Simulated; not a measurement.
Energy ranking of V₃Sb structures

Method: DFT PBE, scalar-relativistic, plane waves, PAW. All cells share a 420 eV cutoff and Γ-centred k meshes spaced at most 0.3 Å⁻¹ (0.19 for metals, 2π included).

These are static lattice energies at zero pressure. Only the structures computed here compete, so a lower one can exist. The k mesh leaves about 4 meV/atom of noise in metals. Spin–orbit coupling is left out. Magnetic atoms first started from parallel or listed moments, and other orders weren't tried. A dash marks a run without spin. The functional can misorder magnetic and non-magnetic phases.

```
#       started from       space group  atoms  V (Å³/atom)  ΔE (meV/atom)  gap on mesh (eV)  net m per atom / largest site m (μB)  rattle test
1      database cell   Pm-3n (No. 223)      8         15.0              0              0.00                                     -            -
2  Cu3Au (L1_2) type   Pm-3m (No. 221)      4         15.2            149              0.00                                     -      returns
3   BiF3 (D0_3) type   Fm-3m (No. 225)      4         15.3            216              0.00                           0.50 / 1.10            -
4          Li3N type  P6/mmm (No. 191)      4         21.9           1465              0.00                                     -            -
```

The lowest structure: Space group Pm-3n (No. 223), cubic, a = 4.931 Å. V has 2 V at 2.47 Å, 4 Sb at 2.76 Å and 8 V at 3.02 Å; Sb is coordinated by 12 V at 2.76 Å. Its energy against the elements is -0.21 eV/atom. Energies over the elements count from the lowest elemental structures computed at the same level, with no empirical corrections.

```cif
data_structure
_symmetry_space_group_name_H-M 'Pm-3n'
_symmetry_Int_Tables_number 223
_cell_length_a 4.9313
_cell_length_b 4.9313
_cell_length_c 4.9313
_cell_angle_alpha 90.000
_cell_angle_beta 90.000
_cell_angle_gamma 90.000
_cell_volume 119.92
loop_
_atom_site_label
_atom_site_type_symbol
_atom_site_symmetry_multiplicity
_atom_site_Wyckoff_symbol
_atom_site_fract_x
_atom_site_fract_y
_atom_site_fract_z
_atom_site_occupancy
V1 V 6 c 0.25000 0.00000 0.50000 1
Sb1 Sb 2 a 0.00000 0.00000 0.00000 1
```

The second: Space group Pm-3m (No. 221), cubic, a = 3.933 Å. V has 4 Sb at 2.78 Å and 8 V at 2.78 Å; around Sb lie 12 V at 2.78 Å.

Time and hardware: 8 of the runs behind this took 4.7 s to 3.5 min of wall time each (median 48 s), on 1 to 2 threads of various Arm Neoverse and Intel Xeon processors (where recorded). Launch command of the longest: `dft run input.yaml --threads 1 --pin off --max-ram 2560MiB --backend cpu --events-out ev --progress --plain --runs-dir out`. Some hosts were shared, and the program was a development build.
